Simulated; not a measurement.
## AlGaP2: frozen normal mode

Theory: DFT PBEsol, scalar-relativistic, plane waves, PAW. The runs took a 420 eV cutoff, a Γ-centred 8×8×6 mesh and Gaussian smearing (0.05 eV). No spin polarisation. Energies are free energies at this smearing, counted from the undisturbed cell; pressure is positive in compression.

Zero of the scan (as given, not relaxed at this level; it stands at -0.3 GPa, and it needn't be the usual structure):

```
Al Ga P
1.0
     3.86549    0.00000    0.00000
     0.00000    3.86549    0.00000
     0.00000    0.00000    5.45561
Al Ga P
1 1 2
Direct
  0.50000 0.50000 0.50000
  0.00000 0.00000 0.00000
  0.00000 0.50000 0.25039
  0.50000 0.00000 0.74961
```

A zone-centre mode of this cell is frozen in: each atom moves by x times its row below, so x is the largest displacement.
```
atom ux uy uz
 Al1   0.707   0.707  0.000
 Ga2   0.042   0.042  0.000
  P3  -0.645  -0.067  0.000
  P4  -0.067  -0.645  0.000
```

```
  x (Å)  ΔE (meV/cell)
-0.3000         1631.8
-0.1500          412.7
 0.0000            0.0
 0.0375           25.9
 0.0750          103.4
 0.1125          232.5
 0.1875          643.6
 0.2250          924.5
 0.2625         1254.3
```

**Question.** Predict the force along the mode (eV/Å) at each point.

**Answer.**
```
  x (Å) force along the mode (eV/Å)
-0.3000                        10.68
-0.1500                         5.48
 0.0000                         0.00
 0.0375                        -1.38
 0.0750                        -2.76
 0.1125                        -4.13
 0.1875                        -6.83
 0.2250                        -8.15
 0.2625                        -9.44
```

Time and hardware: 9 of the runs behind this (PBEsol single point; inputs of 4 atoms) took 7.2 to 26 s of wall time each (median 13 s), on 2 threads of Intel Xeon Platinum 8259CL (Skylake/Cascade Lake). Launch command: `dft run input.yaml --threads 2 --pin off --max-ram 5120MiB --backend cpu --events-out ev --progress --plain --runs-dir out`. The hosts were shared with other jobs. The program was a development build.
